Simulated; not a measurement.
## A sublattice moved along a line in AlGaN$_{2}$

Level of theory: DFT PBE, scalar-relativistic, plane waves, PAW. The runs took a 420 eV cutoff, a Γ-centred 8×8×6 mesh and Gaussian smearing (0.05 eV). No spin polarisation. Energies are free energies at this smearing, counted from the undisturbed cell; pressure is positive in compression.

Zero of the scan (as given, not relaxed at this level; it stands at 5.1 GPa, and it needn't be the usual structure):

```
Al Ga N
1.0
     3.14088    0.00000    0.00000
     0.00000    3.14088    0.00000
     0.00000    0.00000    4.42384
Al Ga N
1 1 2
Direct
  0.50000 0.50000 0.50000
  0.00000 0.00000 0.00000
  0.50000 0.00000 0.73826
  0.00000 0.50000 0.26174
```

Every Ga atom is moved by x along the Cartesian unit vector (-0.805, 0.000, -0.593); the cell and all other atoms stay fixed.

| x (Å) | ΔE (meV/cell) |
| --- | --- |
| -0.2000 | 258.7 |
| -0.1500 | 153.9 |
| -0.1000 | 72.4 |
| -0.0500 | 19.2 |
| 0.0000 | 0.0 |
| 0.0500 | 21.7 |
| 0.1000 | 92.6 |
| 0.1500 | 222.7 |
| 0.1750 | 313.7 |
| 0.2000 | 424.2 |

(1) Predict the pressure (GPa) at each point.

Results:

(1)
```
  x (Å) pressure (GPa)
-0.2000             6.9
-0.1500             6.2
-0.1000             5.6
-0.0500             5.2
 0.0000             5.1
 0.0500             5.2
 0.1000             5.8
 0.1500             6.8
 0.1750             7.5
 0.2000             8.3
```

Run times: 10 of the runs behind this (PBE single point; inputs of 4 atoms) took 2.1 to 5.1 s of wall time each (median 4.4 s), on one thread (processor not recorded). Launch command: `dft run input.yaml --threads 1 --pin off --max-ram 1228MiB --backend cpu --events-out ev --progress --plain --runs-dir out`. The program was a development build.
